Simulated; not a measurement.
LaAg under changes of volume

One of the cells (26.579 Å³/atom); the others are scaled copies at fixed shape and fractional positions:

```
La Ag
1.0
     3.76000    0.00000    0.00000
     0.00000    3.76000    0.00000
     0.00000    0.00000    3.76000
La Ag
1 1
Direct
  0.50000 0.50000 0.50000
  0.00000 0.00000 0.00000
```

| Property | Result |
| --- | --- |
| Program | unnamed code |
| Functional | PBEsol |
| Potentials or basis | built-in PAW |
| Cutoff | 420 eV (not typed: the program's choice for these potentials) |
| k mesh | 7 × 7 × 7 |
| Occupations | fermi-dirac, width 0.05 eV |
| Spin | no spin polarisation |

| volume (Å³/atom) | energy over the lowest point (meV/atom) | pressure (GPa) |
| --- | --- | --- |
| 24.984 | ? | ? |
| 25.516 | 5.25 | 2.1 |
| 26.047 | 0.54 | 0.8 |
| 26.579 | 0.00 | -0.4 |
| 27.110 | 3.21 | -1.5 |
| 27.642 | 9.76 | -2.4 |
| 28.173 | 19.30 | -3.3 |

What does the run at 24.984 Å³/atom give?

Energy over the lowest point 14.63 meV/atom; pressure 3.6 GPa.

Worked out: A Birch-Murnaghan fit of order 3 (a polynomial in V^(-2/3)) to the other rows has its minimum at 26.38 Å³/atom with B0 = V·E''(V) = 58 GPa and B' = 4.5. It gives 14.65 meV/atom at 24.984 Å³/atom, against the run's 14.63, and -dE/dV = 3.6 GPa, against 3.6.

Energies are extrapolated to zero smearing.

Caveats: the PAW data sets come from PBE, with cores solved anew for the run's functional, which leaves a small shift of forces and pressure.

Cost: 7 timed runs behind this (PBEsol single point; inputs of 2 atoms) took 0.9 to 1.7 s of wall time each (median 1.2 s), on 2 threads of Arm Neoverse V1. Launch command: `dft run input.yaml --threads 2 --pin off --max-ram 5632MiB --backend cpu --events-out ev --progress --plain --runs-dir out`. The hosts were shared with other jobs. The program was a development build.
